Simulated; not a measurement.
ZrIr3 under changes of volume

One of the cells (15.291 Å³/atom); the others are scaled copies at fixed shape and fractional positions:

```xyz
4
Lattice="3.9400 0.0000 0.0000 0.0000 3.9400 0.0000 0.0000 0.0000 3.9400" Properties=species:S:1:pos:R:3 pbc="T T T"
Ir    1.9700    1.9700    0.0000
Ir    1.9700    0.0000    1.9700
Ir    0.0000    1.9700    1.9700
Zr    0.0000    0.0000    0.0000
```

| Property | Result |
| --- | --- |
| Program | unnamed code |
| Functional | PBE |
| Potentials or basis | built-in PAW |
| Cutoff | 420 eV (not typed: the program's choice for these potentials) |
| k mesh | 7 × 7 × 7 |
| Occupations | fermi-dirac, width 0.05 eV |
| Spin | no spin polarisation |

```csv
volume (Å³/atom),energy over the lowest point (meV/atom),pressure (GPa)
14.373,115.88,30.1
14.679,66.37,22.0
14.985,31.57,14.7
15.291,9.91,8.2
15.597,0.00,2.4
15.902,0.62,-2.8
16.208,?,?
```

Question: What does the run at 16.208 Å³/atom give?

Answer: Energy over the lowest point 10.65 meV/atom; pressure -7.5 GPa.

Worked out: A Birch-Murnaghan fit of order 3 (a polynomial in V^(-2/3)) to the other rows has its minimum at 15.73 Å³/atom with B0 = V·E''(V) = 270 GPa and B' = 4.7. It gives 10.65 meV/atom at 16.208 Å³/atom, against the run's 10.65, and -dE/dV = -7.5 GPa, against -7.5.

Energies are extrapolated to zero smearing.

Timing: 7 timed runs behind this (PBE single point; inputs of 4 atoms) needed 1.2 to 1.8 s of wall time each (median 1.4 s), on 2 threads of Intel Xeon at 2.7 GHz. Launch command: `dft run input.yaml --threads 2 --pin off --max-ram 5120MiB --backend cpu --events-out ev --progress --plain --runs-dir out`. The hosts were shared with other jobs. The program was a development build.
